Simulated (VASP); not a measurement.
# HgS (Cinnabar) (P3_221) in VASP: single point with PBE

Aim: the single point of HgS (Cinnabar) with PBE.

Program: VASP 6.6.1. These are calculated values, not measurements. Logs are shortened: lines on timing, memory, paths and dates and some standing lists are left out, and cuts for length are marked.

### 1 The cell of the first run

It takes space group P3_221 (No. 154, trigonal). Conventional cell: a = 4.490 Å, b = 4.490 Å, c = 9.740 Å, α = 90.00°, β = 90.00°, γ = 120.00°. Within 3.1 Å of Hg (site symmetry 2) lie 2 S at 2.36 Å. S (site symmetry 2) has 2 Hg at 2.36 Å within 3.1 Å.

### 2 Single point, PBE, non-collinear spin, zero start, spin-orbit coupling

INCAR

```
SYSTEM = HgS
  PREC = Accurate
  ENCUT = 500
  EDIFF = 1E-6
  ISMEAR = 0
  SIGMA = 0.01
  LREAL = .False.
  LASPH = .True.
  NELM = 200
  ALGO = Normal
  ISIF = 2
  LWAVE = .False.
  LCHARG = .True.
  MAGMOM = 0 0 0 0 0 0 0 0 0 0 0 0 0 0 0 0 0 0
  LORBIT = 11
  LSORBIT = .True.
  GGA_COMPAT = .False.
  LORBMOM = .True.
  GGA = PE
  LVHAR = .True.
  NBANDS = 70
  KPAR = 4
```

KPOINTS

```
Automatic mesh
0
Gamma
  9 9 4
  0 0 0
```

POSCAR

```
HgS
1.0
    4.4899185795      0.0000000000      0.0000000000
   -2.2449592898      3.8883835508      0.0000000000
    0.0000000000      0.0000000000      9.7396213974
Hg S
3 3
Direct
    0.7746939437      0.0000000000      0.6666666667
    0.0000000000      0.7746939437      0.3333333333
    0.2253060563      0.2253060563      0.0000000000
    0.4408552209      0.0000000000      0.1666666667
    0.0000000000      0.4408552209      0.8333333333
    0.5591447791      0.5591447791      0.5000000000
```

Potentials or basis: VASP PAW PBE potentials, release 64 (Hg, S).

The run is started by

```console
$ cat potpaw_PBE.64/Hg/POTCAR potpaw_PBE.64/S/POTCAR > POTCAR
$ mpirun -np 4 vasp_ncl > vasp.out
```

OUTCAR:

```text
SYSTEM = HgS
   PREC = Accurate
   ENCUT = 500
   EDIFF = 1E-6
   ISMEAR = 0
   LREAL = .False.
   LASPH = .True.
   NELM = 200
   ISIF = 2
   LORBIT = 11
   LSORBIT = .True.
   GGA = PE

 ion  position               nearest neighbor table
   1  0.775  0.000  0.667-   5 2.36   6 2.36   3 3.69   2 3.69
   2  0.000  0.775  0.333-   4 2.36   6 2.36   3 3.69   1 3.69
   3  0.225  0.225  0.000-   5 2.36   4 2.36   1 3.69   2 3.69
   4  0.441  0.000  0.167-   2 2.36   3 2.36
   5  0.000  0.441  0.833-   1 2.36   3 2.36
   6  0.559  0.559  0.500-   2 2.36   1 2.36

  LATTYP: Found a hexagonal cell.
 ALAT       =     4.4899185795
 C/A-ratio  =     2.1692200482

  Lattice vectors:

 A1 = (   4.4899185795,   0.0000000000,   0.0000000000)
 A2 = (  -2.2449592898,   3.8883835508,   0.0000000000)
 A3 = (   0.0000000000,   0.0000000000,   9.7396213974)

Analysis of symmetry for initial positions (statically):
=====================================================================
 Subroutine PRICEL returns:
 Original cell was already a primitive cell.

 Routine SETGRP: Setting up the symmetry group for a
 hexagonal supercell.

 Subroutine GETGRP returns: Found  6 space group operations
 (whereof  2 operations were pure point group operations)
 out of a pool of 24 trial point group operations.

The static configuration has the point symmetry C_2 .
 The point group associated with its full space group is D_3 .

Analysis of symmetry for dynamics (positions and initial velocities):
=====================================================================
 Subroutine PRICEL returns:
 Original cell was already a primitive cell.

 Routine SETGRP: Setting up the symmetry group for a
 hexagonal supercell.

 Subroutine GETGRP returns: Found  6 space group operations
 (whereof  2 operations were pure point group operations)
 out of a pool of 24 trial point group operations.

The dynamic configuration has the point symmetry C_2 .
 The point group associated with its full space group is D_3 .

Analysis of structural, dynamic, and magnetic symmetry:
=====================================================================
 Subroutine PRICEL returns:
 Original cell was already a primitive cell.

 Routine SETGRP: Setting up the symmetry group for a
 hexagonal supercell.

 Subroutine GETGRP returns: Found  6 space group operations
 (whereof  2 operations were pure point group operations)
 out of a pool of 24 trial point group operations.

The overall configuration has the point symmetry C_2 .
 The point group associated with its full space group is D_3 .

 Subroutine INISYM returns: Found  6 space group operations
 (whereof  2 operations are pure point group operations),
 and found     1 'primitive' translations

----------------------------------------------------------------------------------------

                                     Primitive cell

  volume of cell :     170.0394

  direct lattice vectors                    reciprocal lattice vectors
     4.489918580  0.000000000  0.000000000     0.222721188  0.128588138  0.000000000
    -2.244959290  3.888383551  0.000000000     0.000000000  0.257176276  0.000000000
     0.000000000  0.000000000  9.739621397     0.000000000  0.000000000  0.102673396

  length of vectors
     4.489918580  4.489918580  9.739621397     0.257176276  0.257176276  0.102673396

  position of ions in fractional coordinates (direct lattice)
     0.774693944  0.000000000  0.666666667
     0.000000000  0.774693944  0.333333333
     0.225306056  0.225306056  0.000000000
     0.440855221  0.000000000  0.166666667
     0.000000000  0.440855221  0.833333333
     0.559144779  0.559144779  0.500000000

  ion indices of the primitive-cell ions
   primitive index   ion index
                 1           1
                 2           2
                 3           3
                 4           4
[... 136 lines left out ...]
  band No.  band energies     occupation
      1     -12.0241      1.00000
      2     -12.0241      1.00000
      3     -11.1452      1.00000
      4     -11.1452      1.00000
      5     -11.1412      1.00000
      6     -11.1412      1.00000
[... 1645 lines left out ...]
     65       6.0194      0.00000
     66       6.3078      0.00000

 [... further k-points ...]

 [bands above 66 left out]

------------------------ aborting loop because EDIFF is reached ----------------------------------------

  FORCE on cell =-STRESS in cart. coord.  units (eV):
  Direction    XX          YY          ZZ          XY          YZ          ZX
  --------------------------------------------------------------------------------------
  -------------------------------------------------------------------------------------
  Total        0.3951773      0.3951773      0.7172956     -0.0000000     -0.0000000      0.0000000
  in kB        3.7235132      3.7235132      6.7586365     -0.0000000     -0.0000000      0.0000000
  external PRESSURE =       4.7352210 kB  Pullay stress =       0.0000000 kB

 VOLUME and BASIS-vectors are now :
 -----------------------------------------------------------------------------
  energy-cutoff  :      500.00
  volume of cell :      170.04
      direct lattice vectors                 reciprocal lattice vectors
     4.489918580  0.000000000  0.000000000     0.222721188  0.128588138  0.000000000
    -2.244959290  3.888383551  0.000000000     0.000000000  0.257176276  0.000000000
     0.000000000  0.000000000  9.739621397     0.000000000  0.000000000  0.102673396

 POSITION                                       TOTAL-FORCE (eV/Angst)
 -----------------------------------------------------------------------------------
      3.47831      0.00000      6.49308        -0.004459     -0.000000     -0.000000
     -1.73916      3.01231      3.24654         0.002229     -0.003862      0.000000
      0.50580      0.87608      0.00000         0.002229      0.003862      0.000000
      1.97940      0.00000      1.62327         0.131773     -0.000000     -0.000000
     -0.98970      1.71421      8.11635        -0.065886      0.114119      0.000000
      1.25526      2.17417      4.86981        -0.065886     -0.114119      0.000000
 -----------------------------------------------------------------------------------
    total drift:                                0.000000      0.000000      0.000000

  FREE ENERGIE OF THE ION-ELECTRON SYSTEM (eV)
  ---------------------------------------------------
  free  energy   TOTEN  =       -14.4975044766 eV

  energy  without entropy=      -14.4975044766  energy(sigma->0) =      -14.49750448

 orbital moment (x)

 # of ion     p       d       tot
 ----------------------------------------
  1        -0.000  -0.000  -0.000
  2         0.000   0.000   0.000
  3         0.000   0.000   0.000
  4         0.000   0.000   0.000
  5        -0.000   0.000  -0.000
  6        -0.000   0.000  -0.000
 ----------------------------------------
           -0.000   0.000   0.000

 orbital moment (y)

 # of ion     p       d       tot
 ----------------------------------------
  1         0.000   0.000   0.000
  2        -0.000  -0.000  -0.000
  3         0.000   0.000   0.000
  4         0.000   0.000   0.000
  5         0.000   0.000   0.000
  6        -0.000   0.000  -0.000
 ----------------------------------------
           -0.000   0.000   0.000

 orbital moment (z)

 # of ion     p       d       tot
 ----------------------------------------
  1        -0.000   0.000  -0.000
  2         0.000   0.000   0.000
  3         0.000   0.000   0.000
  4         0.000   0.000   0.000
  5         0.000   0.000   0.000
  6         0.000   0.000   0.000
 ----------------------------------------
            0.000   0.000   0.000

 Spin-Orbit-Coupling matrix elements

 Ion:    1  E_soc:     -0.5559839
 l=   1
     0.0000000    -0.0300978    -0.0214220
    -0.0300978     0.0000000    -0.0210553
    -0.0214220    -0.0210553     0.0000000
 l=   2
     0.0000000    -0.0143861     0.0000000    -0.0127795    -0.0531396
    -0.0143861     0.0000000    -0.0434583    -0.0143280    -0.0145423
     0.0000000    -0.0434583     0.0000000    -0.0392325     0.0000000
    -0.0127795    -0.0143280    -0.0392325     0.0000000    -0.0135504
    -0.0531396    -0.0145423     0.0000000    -0.0135504     0.0000000
 l=   3
     0.0000000     0.0000000     0.0000000     0.0000000     0.0000000     0.0000000     0.0000000
     0.0000000     0.0000000     0.0000000     0.0000000     0.0000000     0.0000000     0.0000000
     0.0000000     0.0000000     0.0000000     0.0000000     0.0000000     0.0000000     0.0000000
     0.0000000     0.0000000     0.0000000     0.0000000     0.0000000     0.0000000     0.0000000
[... 89 lines left out ...]
 l=   2
     0.0000000     0.0000000     0.0000000     0.0000000     0.0000000
     0.0000000     0.0000000     0.0000000     0.0000000     0.0000000
     0.0000000     0.0000000     0.0000000     0.0000000     0.0000000
     0.0000000     0.0000000     0.0000000     0.0000000     0.0000000
     0.0000000     0.0000000     0.0000000     0.0000000     0.0000000
 l=   3
     0.0000000     0.0000000     0.0000000     0.0000000     0.0000000     0.0000000     0.0000000
     0.0000000     0.0000000     0.0000000     0.0000000     0.0000000     0.0000000     0.0000000
     0.0000000     0.0000000     0.0000000     0.0000000     0.0000000     0.0000000     0.0000000
     0.0000000     0.0000000     0.0000000     0.0000000     0.0000000     0.0000000     0.0000000
     0.0000000     0.0000000     0.0000000     0.0000000     0.0000000     0.0000000     0.0000000
     0.0000000     0.0000000     0.0000000     0.0000000     0.0000000     0.0000000     0.0000000
     0.0000000     0.0000000     0.0000000     0.0000000     0.0000000     0.0000000     0.0000000

 total charge

# of ion       s       p       d       tot
------------------------------------------
    1        0.813   0.346   9.341  10.499
    2        0.813   0.346   9.341  10.499
    3        0.813   0.346   9.341  10.499
    4        1.351   2.312   0.000   3.663
    5        1.351   2.312   0.000   3.663
    6        1.351   2.312   0.000   3.663
--------------------------------------------------
tot          6.492   7.974  28.023  42.489

 magnetization (x)

# of ion       s       p       d       tot
------------------------------------------
    1        0.000   0.000  -0.000   0.000
    2       -0.000  -0.000   0.000  -0.000
    3       -0.000  -0.000   0.000  -0.000
    4        0.000   0.000   0.000   0.000
    5       -0.000  -0.000   0.000  -0.000
    6       -0.000  -0.000   0.000  -0.000
--------------------------------------------------
tot          0.000   0.000  -0.000   0.000

 magnetization (y)

# of ion       s       p       d       tot
------------------------------------------
    1        0.000  -0.000   0.000   0.000
    2        0.000   0.000  -0.000   0.000
    3       -0.000  -0.000   0.000  -0.000
    4       -0.000   0.000   0.000   0.000
    5        0.000   0.000   0.000   0.000
    6       -0.000  -0.000   0.000  -0.000
--------------------------------------------------
tot          0.000   0.000   0.000   0.000

 magnetization (z)

# of ion       s       p       d       tot
------------------------------------------
    1        0.000  -0.000   0.000   0.000
    2        0.000   0.000  -0.000  -0.000
    3        0.000   0.000   0.000   0.000
    4       -0.000   0.000   0.000   0.000
    5        0.000  -0.000   0.000  -0.000
    6        0.000   0.000   0.000   0.000
--------------------------------------------------
tot         -0.000   0.000   0.000   0.000
```

Wall time 5.9 min (4 MPI ranks of Intel Xeon Platinum 8488C (Sapphire Rapids), shared host); peak memory 1.3 GiB.

What came out:

```
Free energy                                           : -14.4975 eV
Pressure                                              : 0.5 GPa
Largest force                                         : 0.132 eV/Å
Net moment                                            : 0.00 μB per cell
Valence electrons inside the program's atomic spheres : Hg 10.50; S 3.66
```

Forces on the atoms (eV/Å):
```
Hg  -0.004  0.000  0.000
Hg   0.002 -0.004  0.000
Hg   0.002  0.004  0.000
S    0.132  0.000  0.000
S   -0.066  0.114  0.000
S   -0.066 -0.114  0.000
```

Stress tensor (GPa, compression positive):
```
0.37 0.00 0.00
0.00 0.37 0.00
0.00 0.00 0.68
```

Moments on the atoms (μB; x, y, z):
```
Hg  0.00 0.00 0.00
Hg  0.00 0.00 0.00
Hg  0.00 0.00 0.00
S   0.00 0.00 0.00
S   0.00 0.00 0.00
S   0.00 0.00 0.00
```
